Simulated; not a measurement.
# CoSbS (Paracostibite): properties at the relaxed cell, part 2 of 3

This session takes CoSbS (Paracostibite) and sets out to relax it again with other functionals.

DFT PBE, scalar-relativistic, plane waves, PAW. The steps go on from the part before. Steps at another level of theory say so in their titles or inputs.

### 3 The cell under PBE+D3(BJ)

Contents of input.yaml:

```yaml
crystal:
  lattice:
    - [5.8398530498, 0.0, 0.0]
    - [0.0, 5.9748540481, 0.0]
    - [0.0, 0.0, 11.6960786731]
  atoms:
    - { symbol: Co, position: [0.0153651436, 0.1667602068, 0.3851386717] }
    - { symbol: Co, position: [0.4846348564, 0.8332397932, 0.8851386717] }
    - { symbol: Co, position: [0.5153651436, 0.3332397932, 0.6148613283] }
    - { symbol: Co, position: [0.9846348564, 0.6667602068, 0.1148613283] }
    - { symbol: Co, position: [0.9846348564, 0.8332397932, 0.6148613283] }
    - { symbol: Co, position: [0.5153651436, 0.1667602068, 0.1148613283] }
    - { symbol: Co, position: [0.4846348564, 0.6667602068, 0.3851386717] }
    - { symbol: Co, position: [0.0153651436, 0.3332397932, 0.8851386717] }
    - { symbol: Sb, position: [0.1195688557, 0.0500970306, 0.1802475799] }
    - { symbol: Sb, position: [0.3804311443, 0.9499029694, 0.6802475799] }
    - { symbol: Sb, position: [0.6195688557, 0.4499029694, 0.8197524201] }
    - { symbol: Sb, position: [0.8804311443, 0.5500970306, 0.3197524201] }
    - { symbol: Sb, position: [0.8804311443, 0.9499029694, 0.8197524201] }
    - { symbol: Sb, position: [0.6195688557, 0.0500970306, 0.3197524201] }
    - { symbol: Sb, position: [0.3804311443, 0.5500970306, 0.1802475799] }
    - { symbol: Sb, position: [0.1195688557, 0.4499029694, 0.6802475799] }
    - { symbol: S, position: [0.8662141803, 0.3146847976, 0.0647840177] }
    - { symbol: S, position: [0.6337858197, 0.6853152024, 0.5647840177] }
    - { symbol: S, position: [0.3662141803, 0.1853152024, 0.9352159823] }
    - { symbol: S, position: [0.1337858197, 0.8146847976, 0.4352159823] }
    - { symbol: S, position: [0.1337858197, 0.6853152024, 0.9352159823] }
    - { symbol: S, position: [0.3662141803, 0.3146847976, 0.4352159823] }
    - { symbol: S, position: [0.6337858197, 0.8146847976, 0.0647840177] }
    - { symbol: S, position: [0.8662141803, 0.1853152024, 0.5647840177] }
basis:
  ecutwfc: 420
kpoints:
  mp_grid: { grid: [6, 6, 4] }
hamiltonian:
  xc: pbe
  dispersion: d3bj
scf:
  occupations: { method: gaussian, width: 0.02 }
output:
  forces: true
  stress: true
  eigenvalues: true
relax:
  adjacent_minimum: "off"
  f_tol: 0.005
  max_steps: 50
  cell: { stress_tol: 0.05 }
```

Run with:

```sh
$ dft run input.yaml --threads 8 --pin off --max-ram 22528MiB --backend cpu --events-out ev --progress --plain --runs-dir out
```

The program printed:

```text
Warning: RAYON_NUM_THREADS=8 ignored (pool sized by the plan → 8); use --threads N
Engine: dft, x86_64-unknown-linux-gnu
Pseudopotentials: kind: paw
Pseudopotential: Co, paw, valence charge 17, recommended cutoff 420 eV (normal), Co.paw
Pseudopotential: Sb, paw, valence charge 15, recommended cutoff 420 eV (normal), Sb.paw
Pseudopotential: S, paw, valence charge 6, recommended cutoff 420 eV (normal), S.paw
Functional definition: PBE
  parameter kappa = 0.804
  parameter beta = 0.06672455060314922
  exchange = pbe_x(kappa = kappa, mu = beta*pi^2/3)
  correlation = pbe_c(beta = beta)
Crystal: 24 atoms, lattice volume = 408.103 Å³
Basis set: ecut = 420 eV, 7931 PW (Γ), exchange–correlation on 80×80×160 points (8 copies of the dense FFT grid, shifted against one another)
Bands: 183, of which v1, the nominal top of the filled ones, is band 152 counted from 1 (151 counted from 0)
Symmetry: 8 space group operations
Space group: Pbca (ITA 61), of the structure as read, at distance tolerance 7.4e-5 Å
k-points: 48 of 144
Non-local potential: Co, projectors of the file, l = 0: 3, l = 1: 2, l = 2: 3, l = 3: 1
Non-local potential: Sb, projectors of the file, l = 0: 2, l = 1: 2, l = 2: 2, l = 3: 2
Non-local potential: S, projectors of the file, l = 0: 2, l = 1: 2, l = 2: 2
PAW form: soft (Blöchl's): semilocal exchange-correlation on the pseudo side does not see the compensation charge
PAW one-centre angular grid: Co, 590 points (default); XC on 64 Gauss nodes
PAW one-centre angular grid: Sb, 590 points (default); XC on 64 Gauss nodes
PAW one-centre angular grid: S, 110 points (default); XC on 64 Gauss nodes
Initial density: superposition of atomic densities (neutral atoms: chi_scale 0, normalization atom), corrected by the library's trained network
Initial wavefunctions: pseudopotential atomic-orbital guess
Functional: x = pbe(κ = 0.804, μ = 0.2195149727645171), c = pbe(β = 0.06672455060314922)
SCF iter   1: F=—  HF=-100121.425995 eV  |F-HF|=—  |Δ(HF+E_count)|=         —  Δρ=3.74e-3  dr2=2.88e-2  ethr=1.77e-3  ⟨swp⟩=6.0  Hψ=32558  notcnv=0  defer=211
preconditioner: auto → Resta (q_TF=auto, 2.598 Å⁻¹)  ε∞=10.6  [insulator: Δε(μ)=0.393 eV  Ē_g=7.518 eV  σ=0.020 eV  W_gap=1.00  n_scr=124 (ndim 8)  ℏωp=23.3 eV  f_vac=0.000  D(μ)=0.00/eV (n_scr^D=0)  ε∞_Penn≈10.6]
SCF iter   2: F=—  HF=-100121.423048 eV  |F-HF|=—  |Δ(HF+E_count)|=   2.95e-3  Δρ=2.06e-3  dr2=1.08e-2  ethr=9.47e-6  ⟨swp⟩=2.0  Hψ=14276  notcnv=0  defer=1166
SCF iter   3: F=—  HF=-100121.424017 eV  |F-HF|=—  |Δ(HF+E_count)|=   9.70e-4  Δρ=4.53e-4  dr2=4.90e-4  ethr=3.54e-6  ⟨swp⟩=2.0  Hψ=10692  notcnv=0  defer=1166
SCF iter   4: F=—  HF=-100121.424017 eV  |F-HF|=—  |Δ(HF+E_count)|=   8.57e-7  Δρ=1.15e-4  dr2=5.65e-5  ethr=1.61e-7  ⟨swp⟩=2.0  Hψ=11014  notcnv=0  defer=1166
SCF iter   5: F=—  HF=-100121.423876 eV  |F-HF|=—  |Δ(HF+E_count)|=   1.40e-4  Δρ=4.49e-5  dr2=8.22e-6  ethr=1.86e-8  ⟨swp⟩=2.1  Hψ=10976  notcnv=0  defer=1166
SCF iter   6: F=—  HF=-100121.423877 eV  |F-HF|=—  |Δ(HF+E_count)|=   7.04e-7  Δρ=1.57e-5  dr2=7.24e-7  ethr=2.70e-9  ⟨swp⟩=2.0  Hψ=11020  notcnv=0  defer=1166
SCF iter   7: F=-100121.423877 eV  HF=-100121.423877 eV  |F-HF|=3.30e-8  |Δ(HF+E_count)|=   1.03e-7  Δρ=5.38e-6  dr2=8.05e-8  ethr=3.29e-11  ⟨swp⟩=10.4  Hψ=43044  notcnv=0
SCF 1 converged in 7 iterations: F = -100121.423877 eV  dr2 = 8.05e-8
relax step   1: F+E_penalty+E_count = -100121.42387722 eV  Δ(F+E_penalty+E_count) = +0.000e0 eV  max|allowed force component| = 1.514e-2 eV/Å  Δτ_max = 0.0000 Å  P = -4.357 GPa  Ω = 408.103 Å³  (7 SCF iters, dr2 threshold 1.00e-7 eV, accepted)
[... from here on, the SCF cycles and remarks between the steps are left out ...]
relax step   2: F+E_penalty+E_count = -100121.60584139 eV  Δ(F+E_penalty+E_count) = -1.820e-1 eV  max|allowed force component| = 2.341e-1 eV/Å  Δτ_max = 0.0158 Å  P = +0.654 GPa  Ω = 391.741 Å³  energy of the carried Pulay correction = +6.614e-3 eV  (6 SCF iters, dr2 threshold 2.40e-6 eV, accepted)
relax step   3: F+E_penalty+E_count = -100121.63121911 eV  Δ(F+E_penalty+E_count) = -2.538e-2 eV  max|allowed force component| = 9.164e-2 eV/Å  Δτ_max = 0.0122 Å  P = -0.177 GPa  Ω = 394.040 Å³  energy of the carried Pulay correction = +5.668e-3 eV  (6 SCF iters, dr2 threshold 2.40e-6 eV, accepted)
relax step   4: F+E_penalty+E_count = -100121.63641812 eV  Δ(F+E_penalty+E_count) = -5.199e-3 eV  max|allowed force component| = 2.990e-2 eV/Å  Δτ_max = 0.0072 Å  P = -0.187 GPa  Ω = 393.950 Å³  energy of the carried Pulay correction = +5.705e-3 eV  (6 SCF iters, dr2 threshold 5.25e-7 eV, accepted)
relax step   5: F+E_penalty+E_count = -100121.63783973 eV  Δ(F+E_penalty+E_count) = -1.422e-3 eV  max|allowed force component| = 8.399e-3 eV/Å  Δτ_max = 0.0045 Å  P = -0.006 GPa  Ω = 393.375 Å³  energy of the carried Pulay correction = +5.941e-3 eV  (6 SCF iters, dr2 threshold 2.50e-7 eV, accepted)
relax step   6: F+E_penalty+E_count = -100121.63792638 eV  Δ(F+E_penalty+E_count) = -8.666e-5 eV  max|allowed force component| = 1.554e-3 eV/Å  Δτ_max = 0.0010 Å  P = -0.002 GPa  Ω = 393.359 Å³  energy of the carried Pulay correction = +5.948e-3 eV  (6 SCF iters, dr2 threshold 4.41e-9 eV, accepted)
relax step   7: F+E_penalty+E_count = -100121.63221887 eV  Δ(F+E_penalty+E_count) = +5.708e-3 eV  max|allowed force component| = 1.594e-3 eV/Å  Δτ_max = 0.0000 Å  P = -0.004 GPa  Ω = 393.359 Å³  stress off target by 6.58e-3 GPa  SCF on the basis re-selected at this cell (its energy is not comparable with the rows above)  (6 SCF iters)
basis re-selected at this cell: Δ(F+E_penalty+E_count) = +5.708e-3 eV, ΔP = -0.002 GPa vs the last step (what re-selecting the basis moved, of the pressure what is left beyond the Pulay correction that the steps carried, after the strain that the cell walked since its last selection, with what the two solves' SCF thresholds leave and, on support functions, any second-order correction that the steps lacked; it is no measure of the basis error at this ecutwfc). This SCF's stress stands 6.58e-3 GPa from its target on what of the cell is left free (relax.cell.stress_tol is 5.00e-2 GPa) and its largest allowed force component is 1.59e-3 eV/Å (relax.f_tol is 5.00e-3 eV/Å): within both
SCF converged after 6 iterations
Free energy (F): -100121.632219 eV
Harris-Foulkes:  -100121.632219 eV  (|F-HF|=7.28e-11)
Internal energy: -100121.632219 eV  (E = F + TS)
E sigma→0 (E₀):  -100121.632219 eV
Fermi energy:    13.778258 eV
--- Per-component energies (eV) ---
  E_band       = -3228.013570
  E_kinetic    = 6190.348788
  E_local      = -41905.204049  (includes V_loc(G=0)·N_el)
  E_nonlocal   = 6780.452122
  E_hartree    = 18392.418794
  E_xc         = -3174.628636
  E_vxc        = -3137.518623  (∫ρ·V_xc dr)
  E_paw        = -53547.692585  (= ΣΔE_a)
  E_vpaw       = -7940.928813  (= ΣTr[D̂ρ^β])
  E_aug_tail   = 0.000610  (compensation charges beyond the density's cutoff)
  E_ewald      = -32845.857089
  E_disp       = -11.470173  (pairwise vdW)
  E_smearing   = -0.000000  (= −TS)
  E_closure    = 0.000000  (closes the sum)
  Σ components = -100121.632219   (vs F -100121.632219, Δ=0.00e0)
--- Forces (eV/Å), atoms counted from 1 ---
  atom   1  Co    -0.00041901    -0.00159398     0.00117054
  atom   2  Co     0.00041901     0.00159398     0.00117054
  atom   3  Co    -0.00041901     0.00159398    -0.00117054
  atom   4  Co     0.00041901    -0.00159398    -0.00117054
  atom   5  Co     0.00041901     0.00159398    -0.00117054
  atom   6  Co    -0.00041901    -0.00159398    -0.00117054
  atom   7  Co     0.00041901    -0.00159398     0.00117054
  atom   8  Co    -0.00041901     0.00159398     0.00117054
  atom   9  Sb     0.00001565     0.00115103    -0.00021301
  atom  10  Sb    -0.00001565    -0.00115103    -0.00021301
  atom  11  Sb     0.00001565    -0.00115103     0.00021301
  atom  12  Sb    -0.00001565     0.00115103     0.00021301
  atom  13  Sb    -0.00001565    -0.00115103     0.00021301
  atom  14  Sb     0.00001565     0.00115103     0.00021301
  atom  15  Sb    -0.00001565     0.00115103    -0.00021301
  atom  16  Sb     0.00001565    -0.00115103    -0.00021301
  atom  17  S     -0.00134368    -0.00037191     0.00135545
  atom  18  S      0.00134368     0.00037191     0.00135545
  atom  19  S     -0.00134368     0.00037191    -0.00135545
  atom  20  S      0.00134368    -0.00037191    -0.00135545
  atom  21  S      0.00134368     0.00037191    -0.00135545
  atom  22  S     -0.00134368    -0.00037191    -0.00135545
  atom  23  S      0.00134368    -0.00037191     0.00135545
  atom  24  S     -0.00134368     0.00037191     0.00135545
  max |Σ_I F_I| component: 3.82e-17 eV/Å
--- Stress (GPa, compression-positive) ---
       -0.006576       0.000000      -0.000000
        0.000000      -0.001846      -0.000000
       -0.000000      -0.000000      -0.004112
  P = ⅓ Tr σ = -0.0042 GPa (-0.042 kbar)
--- Band table (eV; the first three rows and the last of 48) ---
  k-point 0: bands = ["-81.1348", "-81.1348", "-81.1347", "-81.1347", "-81.1346", "-81.1346", "-81.1346", "-81.1346", "-44.5257", "-44.5257", "-44.5255", "-44.5254", "-44.5245", "-44.5244", "-44.5241", "-44.5240", "-44.4489", "-44.4487", "-44.4484", "-44.4484", "-44.4483", "-44.4483", "-44.4483", "-44.4482", "-44.3594", "-44.3594", "-44.3591", "-44.3591", "-44.3571", "-44.3571", "-44.3570", "-44.3570", "-15.5284", "-15.5281", "-15.5090", "-15.5085", "-15.5057", "-15.5055", "-15.4913", "-15.4906", "-15.4729", "-15.4729", "-15.4689", "-15.4688", "-15.4606", "-15.4599", "-15.4568", "-15.4568", "-15.4432", "-15.4423", "-15.4413", "-15.4412", "-15.4388", "-15.4378", "-15.4244", "-15.4235", "-15.3573", "-15.3568", "-15.3564", "-15.3561", "-15.3460", "-15.3460", "-15.3408", "-15.3406", "-15.3375", "-15.3374", "-15.3353", "-15.3352", "-15.3322", "-15.3321", "-15.3166", "-15.3166", "-1.7365", "-1.3590", "-0.4678", "0.0113", "0.0896", "0.1425", "0.1827", "0.2374", "2.4712", "3.0856", "3.7874", "4.0438", "4.3827", "4.6322", "4.7072", "5.2811", "7.0785", "7.2066", "7.5409", "7.7391", "7.8528", "7.8957", "7.9330", "8.0187", "8.1796", "8.4092", "8.4373", "8.5463", "8.5655", "8.6517", "8.9031", "9.1896", "9.2942", "9.4381", "9.6559", "9.7356", "9.8847", "10.0577", "10.0769", "10.0942", "10.1554", "10.1967", "10.3500", "10.3828", "10.3834", "10.3840", "10.6774", "10.7475", "10.9107", "11.4186", "11.6625", "11.6802", "11.7685", "11.8309", "11.8996", "11.9567", "12.0878", "12.1515", "12.1761", "12.2032", "12.2116", "12.2193", "12.2380", "12.2883", "12.2982", "12.3075", "12.3278", "12.3312", "12.4510", "12.4585", "12.4810", "12.5323", "12.6877", "12.7150", "12.7195", "12.8818", "12.9839", "13.1711", "13.3746", "13.5333", "13.9663", "14.1146", "14.1957", "14.3218", "14.6120", "14.6727", "14.8063", "15.0404", "15.1234", "15.2461", "15.4961", "15.8710", "15.9315", "16.0742", "16.5166", "16.6895", "16.8439", "17.1054", "17.4548", "17.5290", "17.7677", "17.9082", "18.2995", "18.4810", "19.1002", "19.2930", "19.4281", "19.6287", "20.2006", "20.2424", "20.4176"]
[... 3 lines left out ...]
--- Relaxed structure (6 steps of the walk, 6 accepted, 1 SCFs on fresh bases) ---
  F+E_penalty+E_count = -100121.63221887 eV   max|allowed force component| = 1.594e-3 eV/Å   (the final SCF, on the basis selected at the relaxed cell)
  cell:  # Å, volume = 393.3587 Å³
    - [5.77093827283661, 0.0, 0.0]
    - [0.0, 5.903193748097131, 0.0]
    - [0.0, 0.0, 11.546630872626556]
  atoms:
    - { symbol: Co, position: [0.015716744161387266, 0.16671986978408115, 0.38529058956006634] }
    - { symbol: Co, position: [0.4842832558386128, 0.8332801302159185, 0.8852905895600665] }
    - { symbol: Co, position: [0.5157167441613872, 0.33328013021591874, 0.6147094104399338] }
    - { symbol: Co, position: [0.9842832558386129, 0.666719869784081, 0.11470941043993377] }
    - { symbol: Co, position: [0.9842832558386129, 0.8332801302159185, 0.6147094104399338] }
    - { symbol: Co, position: [0.5157167441613872, 0.16671986978408115, 0.11470941043993377] }
    - { symbol: Co, position: [0.4842832558386128, 0.666719869784081, 0.38529058956006634] }
    - { symbol: Co, position: [0.015716744161387266, 0.33328013021591874, 0.8852905895600665] }
    - { symbol: Sb, position: [0.1198001848008105, 0.049224718812597545, 0.1802232919662297] }
    - { symbol: Sb, position: [0.38019981519918955, 0.9507752811874024, 0.6802232919662297] }
    - { symbol: Sb, position: [0.6198001848008106, 0.45077528118740234, 0.8197767080337702] }
    - { symbol: Sb, position: [0.88019981519919, 0.5492247188125975, 0.31977670803377034] }
    - { symbol: Sb, position: [0.88019981519919, 0.9507752811874024, 0.8197767080337702] }
    - { symbol: Sb, position: [0.6198001848008106, 0.049224718812597545, 0.31977670803377034] }
    - { symbol: Sb, position: [0.38019981519918955, 0.5492247188125975, 0.1802232919662297] }
    - { symbol: Sb, position: [0.1198001848008105, 0.45077528118740234, 0.6802232919662297] }
    - { symbol: S, position: [0.8650274350844147, 0.3142054088935675, 0.06467880516067907] }
    - { symbol: S, position: [0.6349725649155854, 0.6857945911064321, 0.5646788051606791] }
    - { symbol: S, position: [0.3650274350844147, 0.18579459110643237, 0.9353211948393209] }
    - { symbol: S, position: [0.1349725649155854, 0.8142054088935674, 0.4353211948393209] }
    - { symbol: S, position: [0.1349725649155854, 0.6857945911064321, 0.9353211948393209] }
    - { symbol: S, position: [0.3650274350844147, 0.3142054088935675, 0.4353211948393209] }
    - { symbol: S, position: [0.6349725649155854, 0.8142054088935674, 0.06467880516067907] }
    - { symbol: S, position: [0.8650274350844147, 0.18579459110643237, 0.5646788051606791] }
```

Run time: 3.6 min. Hardware: 8 threads of AMD EPYC 7R43 (Zen 3), shared host; peak memory 4.7 GiB.

Relaxation path:

| step | E - E(step 1) (eV/cell) | largest force component (eV/Å) | pressure (GPa) | volume (Å³) |
| --- | --- | --- | --- | --- |
| 1 | 0.0000 | 0.0151 | -4.36 | 408.10 |
| 2 | -0.1820 | 0.2341 | 0.65 | 391.74 |
| 3 | -0.2073 | 0.0916 | -0.18 | 394.04 |
| 4 | -0.2125 | 0.0299 | -0.19 | 393.95 |
| 5 | -0.2140 | 0.0084 | -0.01 | 393.37 |
| 6 | -0.2140 | 0.0016 | 0.00 | 393.36 |
| 7 | -0.2083 | 0.0016 | 0.00 | 393.36 |

Step 1 is the start. Step 7 repeats the geometry before it on a plane-wave basis chosen anew for that cell, so its energy need not be comparable with the rows above.

|  | before | after | change |
| --- | --- | --- | --- |
| a (Å) | 5.840 | 5.771 | -1.2 % |
| b (Å) | 5.975 | 5.903 | -1.2 % |
| c (Å) | 11.696 | 11.547 | -1.3 % |
| volume (Å³/atom) | 17.00 | 16.39 | -3.6 % |
| shortest distance (Å) | 2.277 | 2.249 | -1.2 % |
| space group (0.01 Å) | Pbca | Pbca | same |

The run keeps the 8 symmetry operations of the start, so it could not have lowered the symmetry.

[end of part 2 of 3]
